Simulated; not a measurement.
**SnAs under changes of volume**

One of the cells (22.918 Å³/atom); the others are scaled copies at fixed shape and fractional positions:

```
CELL_PARAMETERS angstrom
0.00000 2.84050 2.84050
2.84050 0.00000 2.84050
2.84050 2.84050 0.00000
ATOMIC_POSITIONS crystal
Sn 0.00000 0.00000 0.00000
As 0.50000 0.50000 0.50000
```

* Program: an electronic-structure code
* Functional: PBE
* Potentials or basis: PseudoDojo stringent (PBE files)
* Cutoff: 1415 eV
* Density cutoff: 5660 eV
* k mesh: 8 × 8 × 8
* Occupations: fermi-dirac, width 0.05 eV
* Spin: no spin polarisation

```tsv
volume (Å³/atom)	energy over the lowest point (meV/atom)	pressure (GPa)
21.543	89.43	10.9
22.002	?	?
22.460	39.75	6.7
22.918	23.16	5.0
23.377	11.26	3.4
23.835	3.65	1.9
24.294	0.00	0.6
```

**Question.** What does the run at 22.002 Å³/atom give?

**Answer.** Energy over the lowest point 61.58 meV/atom; pressure 8.7 GPa.

Worked out: A Birch-Murnaghan fit of order 3 (a polynomial in V^(-2/3)) to the other rows has its minimum at 24.54 Å³/atom, just outside them, with B0 = V·E''(V) = 62 GPa and B' = 4.3. It gives 61.65 meV/atom at 22.002 Å³/atom, against the run's 61.58, and -dE/dV = 8.6 GPa, against 8.7.

Energies are extrapolated to zero smearing.

Timing: 7 timed runs behind this (PBE single point; inputs of 2 atoms) needed 3.7 to 5.4 s of wall time each (median 4.7 s), on 2 threads of Arm Neoverse V1. Launch command: `dft run input.yaml --threads 2 --pin off --max-ram 5120MiB --backend cpu --events-out ev --progress --plain --runs-dir out`. The hosts were shared, and the program was a development build.
